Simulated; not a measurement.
Crystal: LaGe5.

```
La Ge
1.0
    -1.99515    3.16775    5.01792
     1.99515   -3.16775    5.01792
     1.99515    3.16775   -5.01792
La Ge
1 5
Cartesian
  0.0000 0.0000 0.0000
  0.0000 3.1677 0.0000
  0.0000 1.2503 6.7569
  1.9951 1.9175 -1.7390
  1.9951 1.9175 1.7390
  0.0000 1.2503 3.2790
```

The cell comes from a database or a generator and needn't be the stable form of this composition.

* Program: an electronic-structure code
* Task: single point
* Functional: PBE
* Potentials or basis: built-in PAW
* Cutoff: 420 eV (not typed: the program's choice for these potentials)
* k mesh: 8 × 8 × 8
* Occupations: fermi-dirac, width 0.05 eV
* Spin: no spin polarisation

On this cell: pressure 1.6 GPa; largest force 0.271 eV/Å; band gap on the k mesh none (metal or under the smearing width).

The same run follows on a disturbed copy (atoms moved at random, drawn with an rms of 0.05 Å):

```xyz
6
Lattice="-1.9951 3.1677 5.0179 1.9951 -3.1677 5.0179 1.9951 3.1677 -5.0179" Properties=species:S:1:pos:R:3 pbc="T T T"
La   -0.0320   -0.0393    0.0065
Ge   -0.0283    3.1778   -0.0369
Ge    0.0180    1.2319    6.7736
Ge    1.9762    1.8393   -1.7673
Ge    1.9377    1.9191    1.7106
Ge    0.0123    1.2186    3.2734
```

**Question.** What changes?

**Answer.** The energy (extrapolated to zero smearing) moves by +5.4 meV/atom; pressure 1.7 GPa; largest force 0.491 eV/Å; band gap on the k mesh none (metal or under the smearing width).

Forces on the atoms (eV/Å):
```
La   0.082  0.189 -0.017
Ge   0.036 -0.212  0.015
Ge  -0.249  0.249 -0.282
Ge   0.171  0.096  0.322
Ge   0.270 -0.403 -0.079
Ge  -0.310  0.081  0.041
```

Stress tensor (GPa, compression positive):
```
1.94 0.36 0.00
0.36 1.78 0.21
0.00 0.21 1.25
```

Timing: of two timed runs behind this (PBE single point; inputs of 6 atoms), the shorter needed 25 s of wall time and the longer 88 s, on 2 threads of Arm Neoverse V1. Launch command: `dft run input.yaml --threads 2 --pin off --max-ram 5120MiB --backend cpu --events-out ev --progress --plain --runs-dir out`. The hosts were shared, and the program was a development build.
